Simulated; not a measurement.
Free-standing chains of the atoms of BiSe, named by their start (strip: triangular double chain, ladder: square double chain); atoms and period are relaxed, and energies count from relaxed bulk BiSe (Fm-3m, 29.25 Å³/atom, gap on the mesh 0.00 eV).

Theory: DFT PBE, scalar-relativistic, plane waves, PAW.

Plane waves to 420 eV, a k mesh through Γ of 1×1×12 on the computed 2-atom cell and Gaussian smearing (0.05 eV); collinear spin from starting moments 0.5 0.5 μB.

Start (dimerised chain):

```yaml
crystal:
  lattice:
    - [9.00000, 0.00000, 0.00000]
    - [0.00000, 9.30000, 0.00000]
    - [0.00000, 0.00000, 5.54632]
  atoms:
    - { symbol: Bi, position: [0.50000, 0.50000, 0.00000] }
    - { symbol: Se, position: [0.50000, 0.50000, 0.46500] }
```

Give the relaxed structure and its energy.

The free energy falls by 8 meV/atom.

```
excess energy (eV per host atom)                      : 0.852
period (Å)                                            : 5.428
gap on the mesh (eV)                                  : 0
highest filled level or Fermi level under vacuum (eV) : 4.71
size of the moment (μB per cell)                      : 0.00
```

Relaxed structure:
```
CELL_PARAMETERS angstrom
9.00000 0.00000 0.00000
0.00000 9.30000 0.00000
0.00000 0.00000 5.42758
ATOMIC_POSITIONS crystal
Bi 0.50000 0.50000 0.99491
Se 0.50000 0.50000 0.47009
```

Spin-orbit coupling is left out, which matters for the bands of heavy elements.

Each run keeps its start's symmetry and one magnetic start, so lower states can exist.

It took 77 s on 2 threads of Arm Neoverse V1, with other jobs on the host, peak memory 0.66 GiB.